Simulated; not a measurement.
# HfOs: response to biaxial strain in the a-b plane

The task here is to estimate one member of a computed series from the others.

Method: DFT PBEsol, scalar-relativistic, plane waves, PAW.

2 further runs of the same task are left out: 2 set aside as unsound or not needed.

### The system as given

It takes space group Pm-3m (No. 221, cubic). Conventional cell: a = 3.224 Å, b = 3.224 Å, c = 3.224 Å, α = 90.00°, β = 90.00°, γ = 90.00°. Around Hf (site symmetry m-3m) lie 8 Os at 2.79 Å. Around Os (site symmetry m-3m) lie 8 Hf at 2.79 Å.

Structure file:

```
CELL_PARAMETERS angstrom
3.22415 0.00000 0.00000
0.00000 3.22415 0.00000
0.00000 0.00000 3.22415
ATOMIC_POSITIONS crystal
Hf 0.00000 0.00000 0.00000
Os 0.50000 0.50000 0.50000
```

This cell was relaxed beforehand with the same method: volume 16.76 Å³/atom, gap on the mesh none (metal).

The unstrained cell was computed beforehand with the same settings: E(σ→0) = -26850.3793 eV for 2 atoms, gap none (metal).

Set-up of the first run:

Input file input.yaml:

```yaml
crystal:
  lattice:
    - [3.1757832017, 0.0, 0.0]
    - [0.0, 3.1757832017, 0.0]
    - [0.0, 0.0, 3.2531626908]
  atoms:
    - { symbol: Hf, position: [0.0, 0.0, 0.0] }
    - { symbol: Os, position: [0.5, 0.5, 0.5] }
basis:
  ecutwfc: 420
kpoints:
  mp_grid: { grid: [16, 16, 16] }
hamiltonian:
  xc: pbesol
scf:
  occupations: { method: gaussian, width: 0.1 }
output:
  forces: true
  stress: true
  eigenvalues: true
relax:
  adjacent_minimum: "off"
  f_tol: 0.008
  max_steps: 40
  cell: { stress_tol: 0.015, fix: [a, b, gamma] }
```

Command:

```console
$ dft run input.yaml --threads 1 --pin off --max-ram 2560MiB --backend cpu --events-out ev --progress --plain --runs-dir out
```

Steps of the session up to this table: The cell strained by -1.5 %; The cell strained by +1.5 %; The cell strained by -3.0 %; Strain +3.0 %; The cell strained by -4.5 %; At +4.5 %.

One of the session's tables, all rows but one given; the rest of the session is left out.

Lengths are those of the vectors of the cell that was run; stresses in GPa:

```
strain (%)  ΔE (meV/atom)  a (Å)  b (Å)  c (Å)
      -4.5          104.6  3.079  3.079  3.361
      -3.0           47.5  3.127  3.127  3.297
      -1.5           11.8  3.176  3.176  3.258
      +0.0            0.0  3.224  3.224  3.224
      +1.5           11.1  3.273  3.273  3.195
      +3.0              ?      ?      ?      ?
      +4.5           95.3  3.369  3.369  3.142
```

Q: Estimate the row for strain (%) = +3.0 from the others.

Worked estimate for «ΔE (meV/atom)». A straight line through the neighbours (1.5, 11.1) and (4.5, 95.3) gives 11.1 + (95.3 − 11.1) × (3.0 − 1.5) / (4.5 − 1.5) = 53.2; a parabola fitted to 3 rows on both sides gives 42.9.

**Answer.** ΔE (meV/atom): 43.4; a (Å): 3.321; b (Å): 3.321; c (Å): 3.167. In «ΔE (meV/atom)» the line misses by +9.8 and the parabola by -0.5.

ΔE is over the unstrained cell. Stress in GPa, positive in compression, on the Cartesian axes of the input. 

Wall times with 2 atoms in the input: PBEsol single point, 8.9 s; PBEsol cell relaxation (7 runs), 36 s to 2.3 min each. They ran on one thread of Arm Neoverse V1. Each time covers all that its run computed. The hosts were shared, so the times are rough. The program was a development build.
